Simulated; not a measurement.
## CdTe, space group P6_3mc: cell relaxations under several functionals

Run with the Python package of the program (0.2.0).

`run_lattice.py`:
```python
# -*- coding: utf-8 -*-
"""Relaxed cell of CdTe under several functionals."""

import warnings

import dft as az
from ase import Atoms
import numpy as np

def edges_and_angles(cell):
    cell = np.asarray(cell)
    a, b, c = np.linalg.norm(cell, axis=1)
    cosines = cell[1] @ cell[2] / (b * c), cell[0] @ cell[2] / (a * c), cell[0] @ cell[1] / (a * b)
    return (a, b, c, *np.degrees(np.arccos(cosines)))


def main():
    warnings.simplefilter("ignore", az.DeckWarning)

    atoms = Atoms(
        ["Cd", "Cd", "Te", "Te"],
        scaled_positions=[
            (1 / 3, 2 / 3, 0.00036),
            (2 / 3, 1 / 3, 0.50036),
            (1 / 3, 2 / 3, 0.37464),
            (2 / 3, 1 / 3, 0.87464),
        ],
        cell=[
            (4.63327, 0.0, 0.0),
            (-2.31663, 4.01253, 0.0),
            (0.0, 0.0, 7.60243),
        ],
        pbc=True,
    )
    crystal = az.Crystal.from_ase(atoms)

    calc = crystal.calculation()
    calc = calc.kpoints(6, 6, 4).occupations(az.OccupationsMethod.FIXED)
    calc = calc.basis(35 * az.Ry)
    calc = calc.scf(tolerance=1e-10).relax(cell=True)

    levels = [("pbesol", "d3bj"), ("blyp", "d3bj"), ("lda", "none")]
    print("level            a       b       c    alpha   beta  gamma  V/atom  steps")
    for name, dispersion in levels:
        seen = []
        run = calc.functional(name, dispersion=dispersion).session().plan()
        done = run.execute(on_event=lambda e: seen.append(e) if e["event"] == "relax_step" else None)
        cell = done.lattice.cell_ang
        label = name if dispersion == "none" else f"{name}+{dispersion}"
        print("{:13s} {:7.4f} {:7.4f} {:7.4f} {:6.2f} {:6.2f} {:6.2f}".format(label, *edges_and_angles(cell)), f"{abs(np.linalg.det(cell)) / len(done.lattice.sites):7.3f} {len(seen):5d}")


if __name__ == "__main__":
    main()
```

```console
$ python run_lattice.py
level            a       b       c    alpha   beta  gamma  V/atom  steps
pbesol+d3bj    4.5243  4.5243  7.4306  90.00  90.00 120.00  32.930     5
blyp+d3bj      4.5950  4.5950  7.5655  90.00  90.00 120.00  34.584     4
lda            4.5260  4.5260  7.4250  90.00  90.00 120.00  32.930     5
```

From smallest to largest: PBEsol+D3BJ (32.93 Å³ an atom, -6.8 % against the start), LDA (32.93 Å³ an atom, -6.8 % against the start) and BLYP+D3BJ (34.58 Å³ an atom, -2.1 % against the start). The spread is 5.0 % in volume.

The structure comes from a database of computed cells and needn't be a stable or known phase. The whole script took 110 s on 1 thread of Intel(R) Xeon(R) Processor @ 2.30GHz (shared host), peak memory 0.66 GiB.
